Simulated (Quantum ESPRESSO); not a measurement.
# HgS (F-43m) in Quantum ESPRESSO: single point with PBE

Aim: the single point of HgS with PBE.

All numbers are computed with Quantum ESPRESSO 7.5; they aren't measurements. Logs are shortened: lines on timing, memory, paths and dates and some standing lists are left out, and cuts for length are marked.

**1. The structure**

It takes space group F-43m (No. 216, cubic). Conventional cell: a = 5.852 Å, b = 5.852 Å, c = 5.852 Å, α = 90.00°, β = 90.00°, γ = 90.00°. Around Hg (site symmetry -43m) lie 4 S at 2.53 Å. S (site symmetry -43m) is surrounded by 4 Hg at 2.53 Å.

Measurements of this composition are mostly on another form, of space group No. 152.

**2. Single point, PBE**

pw.in reads:

```
&CONTROL
  calculation = 'scf'
  prefix = 'pwscf'
  outdir = './tmp'
  pseudo_dir = './pseudo'
  tprnfor = .true.
  tstress = .true.
  disk_io = 'nowf'
/
&SYSTEM
  ibrav = 0
  nat = 2
  ntyp = 2
  ecutwfc = 66
  nbnd = 20
  occupations = 'smearing'
  smearing = 'fd'
  degauss = 0.00367493
/
&ELECTRONS
  conv_thr = 4d-10
  electron_maxstep = 120
  mixing_beta = 0.5
/
ATOMIC_SPECIES
Hg   200.5920 Hg_ONCV_PBE-1.2.upf
S     32.0600 S_ONCV_PBE-1.2.upf
CELL_PARAMETERS angstrom
   0.0000000000    2.9258500000    2.9258500000
   2.9258500000    0.0000000000    2.9258500000
   2.9258500000    2.9258500000    0.0000000000
ATOMIC_POSITIONS crystal
Hg     0.0000000000    0.0000000000    0.0000000000
S      0.7500000000    0.7500000000    0.7500000000
K_POINTS automatic
4 4 4 0 0 0
```

Potentials or basis: SG15 PBE 1.2.

On the command line:

```sh
OMP_NUM_THREADS=1 mpirun -n 2 pw.x -nk 2 -in pw.in > pw.out
```

pw.out:

```text
This program is part of the open-source Quantum ESPRESSO suite
     for quantum simulation of materials; please cite
[... 6 lines left out ...]
     using ibrav=0 with symmetry is DISCOURAGED, use correct ibrav instead

     K-points division:     npool     =       2
     Subspace diagonalization in iterative solution of the eigenvalue problem:
     a serial algorithm will be used

     G-vector sticks info
     --------------------
     sticks:   dense  smooth     PW     G-vecs:    dense   smooth      PW
     Sum        1111    1111    313                24357    24357    3839

     Using Slab Decomposition

     bravais-lattice index     =            0
     lattice parameter (alat)  =       7.8193  a.u.
     unit-cell volume          =     338.0514 (a.u.)^3
     number of atoms/cell      =            2
     number of atomic types    =            2
     number of electrons       =        26.00
     number of Kohn-Sham states=           20
     kinetic-energy cutoff     =      66.0000  Ry
     charge density cutoff     =     264.0000  Ry
     scf convergence threshold =      4.0E-10
     mixing beta               =       0.5000
     number of iterations used =            8  plain     mixing
     Exchange-correlation= PBE
                           (   1   4   3   4   0   0   0)

     celldm(1)=   7.819265  celldm(2)=   0.000000  celldm(3)=   0.000000
     celldm(4)=   0.000000  celldm(5)=   0.000000  celldm(6)=   0.000000

     crystal axes: (cart. coord. in units of alat)
               a(1) = (   0.000000   0.707107   0.707107 )
               a(2) = (   0.707107   0.000000   0.707107 )
               a(3) = (   0.707107   0.707107   0.000000 )

     reciprocal axes: (cart. coord. in units 2 pi/alat)
               b(1) = ( -0.707107  0.707107  0.707107 )
               b(2) = (  0.707107 -0.707107  0.707107 )
               b(3) = (  0.707107  0.707107 -0.707107 )

     PseudoPot. # 1 for Hg read from file:
     Hg_ONCV_PBE-1.2.upf
     Pseudo is Norm-conserving, Zval = 20.0
     Generated using ONCVPSP code by D. R. Hamann
     Using radial grid of  602 points,  8 beta functions with:
                l(1) =   0
                l(2) =   0
                l(3) =   1
                l(4) =   1
                l(5) =   2
                l(6) =   2
                l(7) =   3
                l(8) =   3

     PseudoPot. # 2 for S  read from file:
     S_ONCV_PBE-1.2.upf
     Pseudo is Norm-conserving, Zval =  6.0
     Generated using ONCVPSP code by D. R. Hamann
     Using radial grid of  602 points,  4 beta functions with:
                l(1) =   0
                l(2) =   0
                l(3) =   1
                l(4) =   1

     atomic species   valence    mass     pseudopotential
     Hg               20.00   200.59200     Hg( 1.00)
     S                 6.00    32.06000     S ( 1.00)

     24 Sym. Ops. (no inversion) found

   Cartesian axes

     site n.     atom                  positions (alat units)
         1        Hg     tau(   1) = (   0.0000000   0.0000000   0.0000000  )
         2        S      tau(   2) = (   1.0606602   1.0606602   1.0606602  )

     number of k points=     8  Fermi-Dirac smearing, width (Ry)=  0.0037
                       cart. coord. in units 2pi/alat
        k(    1) = (   0.0000000   0.0000000   0.0000000), wk =   0.0312500
        k(    2) = (   0.1767767   0.1767767  -0.1767767), wk =   0.2500000
        k(    3) = (  -0.3535534  -0.3535534   0.3535534), wk =   0.1250000
        k(    4) = (   0.3535534   0.0000000   0.0000000), wk =   0.1875000
        k(    5) = (  -0.1767767  -0.5303301   0.5303301), wk =   0.7500000
        k(    6) = (   0.0000000  -0.3535534   0.3535534), wk =   0.3750000
        k(    7) = (  -0.7071068   0.0000000   0.0000000), wk =   0.0937500
        k(    8) = (  -0.7071068   0.3535534   0.0000000), wk =   0.1875000

     Dense  grid:    24357 G-vectors     FFT dimensions: (  45,  45,  45)

     Initial potential from superposition of free atoms

     starting charge      25.9707, renormalised to      26.0000
     Starting wfcs are random

     Self-consistent Calculation

     iteration #  1     ecut=    66.00 Ry     beta= 0.50
     Davidson diagonalization with overlap
     ethr =  1.00E-02,  avg # of iterations =  9.5

     Threshold (ethr) on eigenvalues was too large:
     Diagonalizing with lowered threshold

     Davidson diagonalization with overlap
     ethr =  5.27E-04,  avg # of iterations =  3.1

     total energy              =    -330.70817999 Ry
     estimated scf accuracy    <       0.12309079 Ry

     iteration #  2     ecut=    66.00 Ry     beta= 0.50
     Davidson diagonalization with overlap
     ethr =  4.73E-04,  avg # of iterations =  2.0

     total energy              =    -330.74661574 Ry
     estimated scf accuracy    <       0.01864816 Ry

     iteration #  3     ecut=    66.00 Ry     beta= 0.50
     Davidson diagonalization with overlap
     ethr =  7.17E-05,  avg # of iterations =  2.0

     total energy              =    -330.74964574 Ry
     estimated scf accuracy    <       0.00105868 Ry

     iteration #  4     ecut=    66.00 Ry     beta= 0.50
     Davidson diagonalization with overlap
     ethr =  4.07E-06,  avg # of iterations =  5.5

     total energy              =    -330.74974007 Ry
     estimated scf accuracy    <       0.00008536 Ry

     iteration #  5     ecut=    66.00 Ry     beta= 0.50
     Davidson diagonalization with overlap
     ethr =  3.28E-07,  avg # of iterations =  2.0

     total energy              =    -330.74976533 Ry
     estimated scf accuracy    <       0.00002053 Ry

     iteration #  6     ecut=    66.00 Ry     beta= 0.50
     Davidson diagonalization with overlap
     ethr =  7.90E-08,  avg # of iterations =  2.0

     total energy              =    -330.74977075 Ry
     estimated scf accuracy    <       0.00000516 Ry

     iteration #  7     ecut=    66.00 Ry     beta= 0.50
     Davidson diagonalization with overlap
     ethr =  1.99E-08,  avg # of iterations =  2.0

     total energy              =    -330.74977219 Ry
     estimated scf accuracy    <       0.00000030 Ry

     iteration #  8     ecut=    66.00 Ry     beta= 0.50
     Davidson diagonalization with overlap
     ethr =  1.16E-09,  avg # of iterations =  2.1

     total energy              =    -330.74977225 Ry
     estimated scf accuracy    <          4.6E-09 Ry

     iteration #  9     ecut=    66.00 Ry     beta= 0.50
     Davidson diagonalization with overlap
     ethr =  1.75E-11,  avg # of iterations =  3.6

     total energy              =    -330.74977225 Ry
     estimated scf accuracy    <          4.8E-10 Ry

     iteration # 10     ecut=    66.00 Ry     beta= 0.50
     Davidson diagonalization with overlap
     ethr =  1.84E-12,  avg # of iterations =  2.0

     End of self-consistent calculation

          k = 0.0000 0.0000 0.0000 (  3119 PWs)   bands (ev):

  -106.0979 -54.4375 -54.4375 -54.4375  -4.9256   1.2487   1.2487   1.2487
     2.1587   2.1587   7.8932   8.3560   8.3560   8.3560  14.3875  14.3875
    14.3875  18.3097  19.9279  19.9279

          k = 0.1768 0.1768-0.1768 (  3053 PWs)   bands (ev):

  -106.0979 -54.4379 -54.4376 -54.4376  -4.6594   1.3678   1.3678   1.4255
     2.1650   2.1650   5.4031   7.8534   7.8534   9.7569  13.9568  14.9687
    14.9687  18.9889  18.9889  19.0212

          k =-0.3536-0.3536 0.3536 (  3040 PWs)   bands (ev):

  -106.0979 -54.4384 -54.4376 -54.4376  -4.3794   1.4543   1.4543   2.2296
     2.2296   2.5670   2.8309   7.3771   7.3771   9.9555  15.1314  15.1314
    15.2787  18.5106  20.3679  20.3679

          k = 0.3536 0.0000 0.0000 (  3066 PWs)   bands (ev):

  -106.0979 -54.4379 -54.4377 -54.4377  -4.5702   1.2645   1.5187   1.5187
     2.0835   2.2372   5.5454   7.1191   7.1191  10.7979  12.4554  15.9812
    15.9812  16.8391  19.8334  22.1264

          k =-0.1768-0.5303 0.5303 (  3062 PWs)   bands (ev):

  -106.0979 -54.4382 -54.4379 -54.4377  -4.2906   1.4714   1.6613   1.8829
     2.2545   2.4633   3.6213   6.0573   6.6876  11.4117  13.2688  15.6446
    16.3695  18.3910  20.4089  21.3802

          k = 0.0000-0.3536 0.3536 (  3054 PWs)   bands (ev):

  -106.0979 -54.4381 -54.4379 -54.4376  -4.3839   1.4923   1.5283   1.8393
     2.1345   2.2815   4.2017   5.9925   7.3937  11.1700  14.2054  14.5956
    15.5977  18.6469  20.2569  21.0941

          k =-0.7071 0.0000 0.0000 (  3026 PWs)   bands (ev):

  -106.0979 -54.4383 -54.4378 -54.4378  -4.1967   1.3813   1.8806   1.8806
     2.3172   2.5919   3.4847   6.0182   6.0182  11.5906  11.7887  16.8831
    18.6163  18.6163  19.7370  21.2974

          k =-0.7071 0.3536 0.0000 (  3052 PWs)   bands (ev):

  -106.0979 -54.4382 -54.4380 -54.4378  -4.1983   1.5878   1.7382   2.0306
     2.0992   2.9376   3.1914   5.5302   6.0277  12.1793  13.6684  15.1175
    16.2696  18.9820  21.0420  21.0463

     the Fermi energy is     8.3907 ev

!    total energy              =    -330.74977225 Ry
     estimated scf accuracy    <          3.8E-11 Ry
     smearing contrib. (-TS)   =      -0.00021979 Ry
     internal energy E=F+TS    =    -330.74955246 Ry

     The total energy is F=E-TS. E is the sum of the following terms:
     one-electron contribution =    -206.59163225 Ry
     hartree contribution      =     106.04632067 Ry
     xc contribution           =     -32.02711793 Ry
     ewald contribution        =    -198.17712296 Ry

     convergence has been achieved in  10 iterations

     Forces acting on atoms (cartesian axes, Ry/au):

     atom    1 type  1   force =     0.00000000    0.00000000   -0.00000000
     atom    2 type  2   force =     0.00000000    0.00000000   -0.00000000

     Total force =     0.000000     Total SCF correction =     0.000000

     Computing stress (Cartesian axis) and pressure

          total   stress  (Ry/bohr**3)                   (kbar)     P=       45.57
   0.00030980  -0.00000000   0.00000000           45.57       -0.00        0.00
  -0.00000000   0.00030980  -0.00000000           -0.00       45.57       -0.00
   0.00000000   0.00000000   0.00030980            0.00        0.00       45.57

=------------------------------------------------------------------------------=
   JOB DONE.
=------------------------------------------------------------------------------=
```

It took 6.1 s on 2 MPI ranks of Arm Neoverse V2, shared host; peak memory 0.14 GiB.

Results:

| Quantity | Value |
| --- | --- |
| Free energy | -4500.0799 eV |
| Pressure | 4.6 GPa |
| Band gap on the k mesh | none (metal or under the smearing width) |

Caveat: the k mesh is coarse (spacing up to 0.46 Å⁻¹), so the values aren't converged. The run has no spin-orbit coupling, so splittings on Hg are missing.
